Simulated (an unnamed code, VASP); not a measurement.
# V4GaS8 in two plane-wave programs, part 2 of 3

Wanted: the spread between two codes on one cell, functional and k mesh. The cell is taken from a series of runs on this material, whose earlier steps may have relaxed, scaled, displaced or heated it; both programs get it as it stands.

VASP 6.6.1 and the unnamed code.

So far: Starting point; the unnamed code: relaxation of cell and atoms, r2SCAN with rVV10.

### 3. VASP: relaxation of cell and atoms, r2SCAN with rVV10

Level of this step: r2SCAN with rVV10, spin-polarised from a ferromagnetic start; plane waves and PAW (V_sv, Ga_d, S) (VASP).

The same cell, functional, mesh and smearing now go to VASP, with its own data sets.

Lines of VASP's logs that name or quote its potential files are left out.

INCAR

```
SYSTEM = V4GaS8
PREC = Accurate
ENCUT = 550
EDIFF = 1E-07
NELM = 200
ISMEAR = 0
SIGMA = 0.1
LREAL = .FALSE.
ALGO = Normal
METAGGA = R2SCAN
LUSE_VDW = .TRUE.
IVDW_NL = 2
BPARAM = 11.95
CPARAM = 0.0093
LASPH = .TRUE.
NBANDS = 79
ISPIN = 2
MAGMOM = 1.15 1.15 1.15 1.15 0 -0.09 -0.09 -0.09 -0.09 -0.04 -0.04 -0.04 -0.04
LMAXMIX = 4
LORBIT = 11
LWAVE = .FALSE.
LCHARG = .FALSE.
ISIF = 3
IBRION = 2
NSW = 80
EDIFFG = -0.005
GGA_COMPAT = .FALSE.
NELMIN = 4
LMIXTAU = .TRUE.
KPAR = 4
```

POSCAR

```
V4GaS8
1.0
    0.0000000000      4.8305000000      4.8305000000
    4.8305000000      0.0000000000      4.8305000000
    4.8305000000      4.8305000000      0.0000000000
V Ga S
4 1 8
Direct
    0.6060000000      0.6060000000      0.6060000000
    0.1820000000      0.6060000000      0.6060000000
    0.6060000000      0.6060000000      0.1820000000
    0.6060000000      0.1820000000      0.6060000000
    0.0000000000      0.0000000000      0.0000000000
    0.3707000311      0.3707000311      0.3707000311
    0.8878999068      0.3707000311      0.3707000311
    0.3707000311      0.3707000311      0.8878999068
    0.3707000311      0.8878999068      0.3707000311
    0.8641999793      0.8641999793      0.8641999793
    0.4074000621      0.8641999793      0.8641999793
    0.8641999793      0.8641999793      0.4074000621
    0.8641999793      0.4074000621      0.8641999793
```

KPOINTS

```
Automatic mesh
0
Gamma
6 6 6
0 0 0
```

PAW data sets: V_sv, Ga_d and S (PBE family, release 64).

Run with:

```
mpirun -np 4 vasp_std
```

Log:

```text
[banner, memory and clock lines left out]
running    4 mpi-ranks, on    1 nodes
 distrk:  each k-point on    1 cores,    4 groups
 distr:  one band on    1 cores,    1 groups

 POSCAR found type information on POSCAR V GaS
 POSCAR found :  3 types and      13 ions
|                                                                             |
|               ----> ADVICE to this user running VASP <----                  |
|                                                                             |
|     You have switched on vdW-DFT.                                           |
|     This routine was written and supplied by Jiri Klimes. We recommend      |
|     that you carefully read and cite the following publications:            |
|       J. Klimes, D.R. Bowler, A. Michelides                                 |
|          J. Phys.: Cond Matt. 22 022201 (2010)                              |
|       J. Klimes, D.R. Bowler, A. Michelides                                 |
|          Phys. Rev. B. 83, 195131 (2011)                                    |
|     and references therein.                                                 |
|                                                                             |

|                                                                             |
|               ----> ADVICE to this user running VASP <----                  |
|                                                                             |
|     You enforced a specific xc type in the INCAR file but a different       |
|     [... a line on the potential file left out ...]
|     I HOPE YOU KNOW WHAT YOU ARE DOING!                                     |
|                                                                             |

 LDA part: xc-table for (None), standard interpolation
 POSCAR, INCAR and KPOINTS ok, starting setup
 FFT: planning ... GRIDC
 FFT: planning ... GRID_SOFT
 FFT: planning ... GRID
 WAVECAR not read
 entering main loop
       N       E                     dE             d eps       ncg     rms          rms(c)
Total rVV10 correction in eV:      2.4587837   118.0517086
Total rVV10 correction in eV:      2.4587837   118.0517086
Total rVV10 correction in eV:      2.4587837   118.0517086
Total rVV10 correction in eV:      2.4587837   118.0517086
DAV:   1     0.146718992299E+04    0.14672E+04   -0.59222E+04  5917   0.171E+03
DAV:   2     0.328301675242E+02   -0.14344E+04   -0.13508E+04  5215   0.543E+02
DAV:   3    -0.165994447525E+03   -0.19882E+03   -0.18666E+03  6155   0.174E+02
DAV:   4    -0.179228531776E+03   -0.13234E+02   -0.13088E+02  6224   0.453E+01
DAV:   5    -0.179632363537E+03   -0.40383E+00   -0.40267E+00  6208   0.826E+00    0.516E+01
Total rVV10 correction in eV:      2.4420397   118.0517080
Total rVV10 correction in eV:      2.4420397   118.0517080
Total rVV10 correction in eV:      2.4420397   118.0517080
Total rVV10 correction in eV:      2.4420397   118.0517080
DAV:   6    -0.157896208466E+03    0.21736E+02   -0.98581E+01  5880   0.657E+01    0.300E+01
Total rVV10 correction in eV:      2.4597500   118.0517077
Total rVV10 correction in eV:      2.4597500   118.0517077
Total rVV10 correction in eV:      2.4597500   118.0517077
Total rVV10 correction in eV:      2.4597500   118.0517077
DAV:   7    -0.145569383350E+03    0.12327E+02   -0.44338E+01  6008   0.477E+01    0.184E+01
Total rVV10 correction in eV:      2.4655098   118.0517079
Total rVV10 correction in eV:      2.4655098   118.0517079
Total rVV10 correction in eV:      2.4655098   118.0517079
Total rVV10 correction in eV:      2.4655098   118.0517079
DAV:   8    -0.142363412102E+03    0.32060E+01   -0.93911E+00  5588   0.121E+01    0.868E+00
Total rVV10 correction in eV:      2.4896989   118.0517079
Total rVV10 correction in eV:      2.4896989   118.0517079
Total rVV10 correction in eV:      2.4896989   118.0517079
Total rVV10 correction in eV:      2.4896989   118.0517079
DAV:   9    -0.144012385969E+03   -0.16490E+01   -0.22720E+00  5923   0.627E+00    0.594E+00
Total rVV10 correction in eV:      2.5187600   118.0517079
Total rVV10 correction in eV:      2.5187600   118.0517079
Total rVV10 correction in eV:      2.5187600   118.0517079
Total rVV10 correction in eV:      2.5187600   118.0517079
DAV:  10    -0.143820636676E+03    0.19175E+00   -0.10207E+00  5718   0.435E+00    0.274E+00
Total rVV10 correction in eV:      2.5198974   118.0517079
Total rVV10 correction in eV:      2.5198974   118.0517079
Total rVV10 correction in eV:      2.5198974   118.0517079
Total rVV10 correction in eV:      2.5198974   118.0517079
DAV:  11    -0.144234575668E+03   -0.41394E+00   -0.56936E-01  5479   0.321E+00    0.168E+00
Total rVV10 correction in eV:      2.5195633   118.0517079
[...]
Total rVV10 correction in eV:      2.5225341   118.0517078
Total rVV10 correction in eV:      2.5225341   118.0517078
Total rVV10 correction in eV:      2.5225341   118.0517078
DAV:   4    -0.144251172496E+03    0.21492E-05   -0.69209E-06  5582   0.139E-02    0.704E-03
Total rVV10 correction in eV:      2.5225220   118.0517078
Total rVV10 correction in eV:      2.5225220   118.0517078
Total rVV10 correction in eV:      2.5225220   118.0517078
Total rVV10 correction in eV:      2.5225220   118.0517078
DAV:   5    -0.144251169669E+03    0.28266E-05   -0.12407E-06  6358   0.590E-03    0.439E-03
[...]
Total rVV10 correction in eV:      2.5224967   118.0517078
Total rVV10 correction in eV:      2.5224967   118.0517078
Total rVV10 correction in eV:      2.5224967   118.0517078
Total rVV10 correction in eV:      2.5224967   118.0517078
DAV:   4    -0.144251169434E+03    0.24617E-06   -0.34819E-07  4717   0.315E-03    0.164E-03
Total rVV10 correction in eV:      2.5224939   118.0517078
Total rVV10 correction in eV:      2.5224939   118.0517078
Total rVV10 correction in eV:      2.5224939   118.0517078
Total rVV10 correction in eV:      2.5224939   118.0517078
DAV:   5    -0.144251168781E+03    0.65353E-06   -0.56464E-08  3102   0.137E-03    0.988E-04
Total rVV10 correction in eV:      2.5224927   118.0517078
Total rVV10 correction in eV:      2.5224927   118.0517078
Total rVV10 correction in eV:      2.5224927   118.0517078
Total rVV10 correction in eV:      2.5224927   118.0517078
DAV:   6    -0.144251169017E+03   -0.23601E-06   -0.24355E-08  3011   0.799E-04    0.442E-04
Total rVV10 correction in eV:      2.5224921   118.0517078
Total rVV10 correction in eV:      2.5224921   118.0517078
Total rVV10 correction in eV:      2.5224921   118.0517078
Total rVV10 correction in eV:      2.5224921   118.0517078
DAV:   7    -0.144251168987E+03    0.29677E-07   -0.65072E-09  2990   0.419E-04
Total rVV10 correction in eV:      2.5224926   118.0517078
Total rVV10 correction in eV:      2.5224926   118.0517078
Total rVV10 correction in eV:      2.5224926   118.0517078
Total rVV10 correction in eV:      2.5224926   118.0517078
Total rVV10 correction in eV:      2.5224922   118.0517078
Total rVV10 correction in eV:      2.5224922   118.0517078
Total rVV10 correction in eV:      2.5224922   118.0517078
Total rVV10 correction in eV:      2.5224922   118.0517078
   4 F= -.14425117E+03 E0= -.14424559E+03  d E =-.246664E-03  mag=     5.0000
 curvature:  -0.37 expect dE=-0.554E-04 dE for cont linesearch -0.336E-09
 trial: gam= 0.25541 g(F)=  0.451E-04 g(S)=  0.103E-03 ort =-0.723E-06 (trialstep = 0.950E+00)
 search vector abs. value=  0.186E-03
 bond charge predicted
       N       E                     dE             d eps       ncg     rms          rms(c)
Total rVV10 correction in eV:      2.5226444   118.0517078
Total rVV10 correction in eV:      2.5226444   118.0517078
Total rVV10 correction in eV:      2.5226444   118.0517078
Total rVV10 correction in eV:      2.5226444   118.0517078
DAV:   1    -0.144251655998E+03   -0.48698E-03   -0.37217E-02  5974   0.190E+00    0.284E-01
Total rVV10 correction in eV:      2.5218728   118.0517078
Total rVV10 correction in eV:      2.5218728   118.0517078
Total rVV10 correction in eV:      2.5218728   118.0517078
Total rVV10 correction in eV:      2.5218728   118.0517078
DAV:   2    -0.144251725589E+03   -0.69591E-04   -0.62730E-03  5405   0.577E-01    0.180E-01
Total rVV10 correction in eV:      2.5216933   118.0517078
Total rVV10 correction in eV:      2.5216933   118.0517078
Total rVV10 correction in eV:      2.5216933   118.0517078
Total rVV10 correction in eV:      2.5216933   118.0517078
DAV:   3    -0.144251270483E+03    0.45511E-03   -0.90356E-04  5464   0.235E-01    0.754E-02
Total rVV10 correction in eV:      2.5211645   118.0517078
Total rVV10 correction in eV:      2.5211645   118.0517078
Total rVV10 correction in eV:      2.5211645   118.0517078
Total rVV10 correction in eV:      2.5211645   118.0517078
DAV:   4    -0.144251226095E+03    0.44388E-04   -0.38574E-04  5636   0.964E-02    0.364E-02
Total rVV10 correction in eV:      2.5212219   118.0517078
Total rVV10 correction in eV:      2.5212219   118.0517078
Total rVV10 correction in eV:      2.5212219   118.0517078
Total rVV10 correction in eV:      2.5212219   118.0517078
DAV:   5    -0.144251219994E+03    0.61009E-05   -0.28095E-05  6576   0.282E-02    0.207E-02
Total rVV10 correction in eV:      2.5212519   118.0517078
Total rVV10 correction in eV:      2.5212519   118.0517078
Total rVV10 correction in eV:      2.5212519   118.0517078
Total rVV10 correction in eV:      2.5212519   118.0517078
DAV:   6    -0.144251229535E+03   -0.95410E-05   -0.26404E-06  6232   0.822E-03    0.131E-02
Total rVV10 correction in eV:      2.5212646   118.0517078
Total rVV10 correction in eV:      2.5212646   118.0517078
Total rVV10 correction in eV:      2.5212646   118.0517078
Total rVV10 correction in eV:      2.5212646   118.0517078
DAV:   7    -0.144251230534E+03   -0.99953E-06   -0.73122E-07  6484   0.482E-03    0.522E-03
Total rVV10 correction in eV:      2.5212818   118.0517078
Total rVV10 correction in eV:      2.5212818   118.0517078
Total rVV10 correction in eV:      2.5212818   118.0517078
Total rVV10 correction in eV:      2.5212818   118.0517078
DAV:   8    -0.144251232223E+03   -0.16884E-05   -0.31925E-07  4576   0.282E-03    0.178E-03
Total rVV10 correction in eV:      2.5212797   118.0517078
Total rVV10 correction in eV:      2.5212797   118.0517078
Total rVV10 correction in eV:      2.5212797   118.0517078
Total rVV10 correction in eV:      2.5212797   118.0517078
DAV:   9    -0.144251232511E+03   -0.28810E-06   -0.53069E-08  3116   0.137E-03    0.109E-03
Total rVV10 correction in eV:      2.5212772   118.0517078
Total rVV10 correction in eV:      2.5212772   118.0517078
Total rVV10 correction in eV:      2.5212772   118.0517078
Total rVV10 correction in eV:      2.5212772   118.0517078
DAV:  10    -0.144251231971E+03    0.53999E-06   -0.27903E-08  3074   0.903E-04    0.429E-04
Total rVV10 correction in eV:      2.5212764   118.0517078
Total rVV10 correction in eV:      2.5212764   118.0517078
Total rVV10 correction in eV:      2.5212764   118.0517078
Total rVV10 correction in eV:      2.5212764   118.0517078
DAV:  11    -0.144251231932E+03    0.38623E-07   -0.71539E-09  3018   0.447E-04
Total rVV10 correction in eV:      2.5212755   118.0517078
Total rVV10 correction in eV:      2.5212755   118.0517078
Total rVV10 correction in eV:      2.5212755   118.0517078
Total rVV10 correction in eV:      2.5212755   118.0517078
Total rVV10 correction in eV:      2.5212761   118.0517078
Total rVV10 correction in eV:      2.5212761   118.0517078
Total rVV10 correction in eV:      2.5212761   118.0517078
Total rVV10 correction in eV:      2.5212761   118.0517078
   5 F= -.14425123E+03 E0= -.14424559E+03  d E =-.629450E-04  mag=     5.0000
 trial-energy change:   -0.000063  1 .order   -0.000050   -0.000140    0.000041
 step:   0.7925(harm=  0.7351)  dis= 0.00051  next Energy=  -144.251235 (dE=-0.663E-04)
 reached required accuracy - stopping structural energy minimisation
```

(Part 2 of 3 ends here.)

[Lines on the potential files, build, host, timing and source positions are cut from VASP's logs without a mark.]

[Logs are printed without paths, hosts, clocks, repeated set-up lines and the standing remarks that a program may print on its own settings, such as how far it seeks lower states.]

[Hosts, paths, dates, database ids (printed as entryN), source tags and the programs' standing remarks are cut or masked in the printed files.]

[VASP runs that did not converge can be left out without a line of their own.]
